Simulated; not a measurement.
## SiO₂: do energies and stresses tell the same story?

Theory: DFT r2SCAN, scalar-relativistic, plane waves, PAW.

Plane waves to 500 eV, a k mesh through Γ of 4×6×6 on the computed 12-atom cell and Gaussian smearing (0.02 eV); no spin polarisation.

Relaxed cell: Ama2, a = 8.291 Å, b = 8.793 Å, c = 4.977 Å, α = 90.00°, β = 90.00°, γ = 90.00°, 12 atoms in the primitive cell. This form isn't the usual stable structure of the compound.

Energies at zero smearing and pressures from the stress tensor, at volumes with shape and atoms relaxed:
| V (Å³/atom) | E − E(first) (meV/atom) | P (GPa) |
| --- | --- | --- |
| 14.214 | 0.00 | 1.72 |
| 14.667 | -3.56 | 0.81 |
| 15.121 | -4.69 | 0.00 |
| 15.574 | -3.68 | -0.71 |
| 16.028 | -0.78 | -1.36 |

Problem. Check P = −dE/dV between neighbouring volumes, and get the bulk modulus from the pressures alone.

Solution. With 1 eV/Å³ = 160.2 GPa:
```json
{"middle V (Å³/atom)": "14.440", "−ΔE/ΔV (GPa)": "1.258", "mean P (GPa)": "1.266"}
{"middle V (Å³/atom)": "14.894", "−ΔE/ΔV (GPa)": "0.399", "mean P (GPa)": "0.405"}
{"middle V (Å³/atom)": "15.348", "−ΔE/ΔV (GPa)": "-0.356", "mean P (GPa)": "-0.353"}
{"middle V (Å³/atom)": "15.801", "−ΔE/ΔV (GPa)": "-1.027", "mean P (GPa)": "-1.032"}
```

The two differ by 0.01 GPa at most. The mean of two end pressures misses the average over a step by about ΔV² P″/12, up to 0.01 GPa here; with that taken off 0.01 GPa remains. Around V = 15.121 Å³/atom, the two neighbours give B = −V ΔP/ΔV = 15.121 × 1.52 / 0.907 = 25.3 GPa, against B0 = 25.2 GPa from the Birch–Murnaghan fit of the energies.

Wall-clock times with 12 atoms in the input, where recorded: r2SCAN cell relaxation, 1.8 min on 2 threads of Intel Xeon Platinum 8375C (Ice Lake); r2SCAN fixed-volume relaxation (4 runs), 2.5 to 3.1 min each on 2 threads of Arm Neoverse V1; r2SCAN single point, 3.6 min on 2 threads of Arm Neoverse V1. Each time covers all that its run computed. The hosts were shared with other jobs. The program was a development build.
